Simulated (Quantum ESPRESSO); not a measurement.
## C in Quantum ESPRESSO: the effect of target pressure

Slab: C, a slab with vacuum.

```
CELL_PARAMETERS angstrom
2.45617 0.00000 0.00000
-1.22809 2.12711 0.00000
0.00000 0.00000 8.52380
ATOMIC_POSITIONS crystal
C 0.66667 0.33333 0.00000
C 0.33333 0.66667 0.00000
```

Alike in all runs:

- Program: Quantum ESPRESSO 7.5
- Task: relaxation of cell and atoms
- Functional: LDA
- Potentials or basis: SSSP 1.3 efficiency PBE
- Cutoff: 857 eV
- Density cutoff: 6884 eV
- k mesh: 12 × 12 × 3
- Occupations: fermi-dirac, width 0.05 eV
- Spin: no spin polarisation

Each run relaxes the cell or the atoms first.

```tsv
target pressure	relaxed volume (Å³/atom)
0 GPa	9.36
2 GPa	8.83
5 GPa	?
10 GPa	7.94
20 GPa	7.43
30 GPa	6.96
```

What does the run with target pressure 5 GPa give?

Relaxed volume 8.40 Å³/atom.

Worked out: A parabola through the other rows of the relaxed volume, of slope -0.119 Å³/atom per GPa there, gives 8.58 Å³/atom, against the run's 8.40.

Caveats: the potentials were made for another functional, which shifts forces and pressure; the volume moved by over 15 % at a fixed basis, so the end points are rough.

Time and hardware: 6 timed runs behind this (LDA cell relaxation; inputs of 2 atoms) needed 2 to 4.3 min of wall time each (median 2.8 min), on one thread of Arm Neoverse V1. Launch command: `OMP_NUM_THREADS=1 pw.x -in pw.in > pw.out`. The hosts were shared, so the times are rough.
